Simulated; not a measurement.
The system is NaFeO2.

```
CELL_PARAMETERS angstrom
1.50900 0.87122 5.33705
-1.50900 0.87122 5.33705
0.00000 -1.74245 5.33705
ATOMIC_POSITIONS crystal
Fe 0.50000 0.50000 0.50000
Na 0.00000 0.00000 0.00000
O 0.23486 0.23486 0.23486
O 0.76514 0.76514 0.76514
```

The cell is a database's computed one.

Base run:

* Program: an electronic-structure code
* Functional: BLYP
* Potentials or basis: built-in PAW
* Cutoff: 420 eV (not typed: the program's choice for these potentials)
* k mesh: 10 × 10 × 10
* Occupations: fermi-dirac, width 0.05 eV
* Spin: collinear spin, ferromagnetic start
* Starting moments: [3.0, 0.0, 0.0, 0.0] μB

Its results: band gap on the k mesh none (metal or under the smearing width); pressure -9.4 GPa; net moment 1.00 μB per cell; site moments Fe +0.93; Na +0.00; O -0.00 μB; largest force 1.285 eV/Å.

Task: The run is repeated on the same cell with these changes: functional from BLYP to revPBE. What comes out?

Result: Band gap on the k mesh none (metal or under the smearing width); pressure 9.2 GPa; net moment 4.92 μB per cell; site moments Fe +3.80; Na +0.01; O +0.37 μB; largest force 0.258 eV/Å.

Caveats: a cell with one magnetic atom can't hold antiferromagnetic order, which such compounds often take; semilocal functionals often make such compounds metallic where correlation or magnetic order opens a gap, which also shifts bond lengths; the PAW data sets come from PBE, with cores solved anew for the run's functional, which leaves a small shift of forces and pressure; forces of over 1 eV/Å show positions far from the minimum, so gaps and moduli don't describe the material at rest (some runs).

Wall times with 4 atoms in the input: revPBE band structure, 5.5 s; BLYP band structure, 23 s. They ran on 2 threads of AMD EPYC 9R45 (Zen 5). Launch command: `dft run input.yaml --threads 2 --pin off --max-ram 5632MiB --backend cpu --events-out ev --progress --plain --runs-dir out`. This isn't a like-for-like benchmark. The hosts were shared, and the program was a development build.
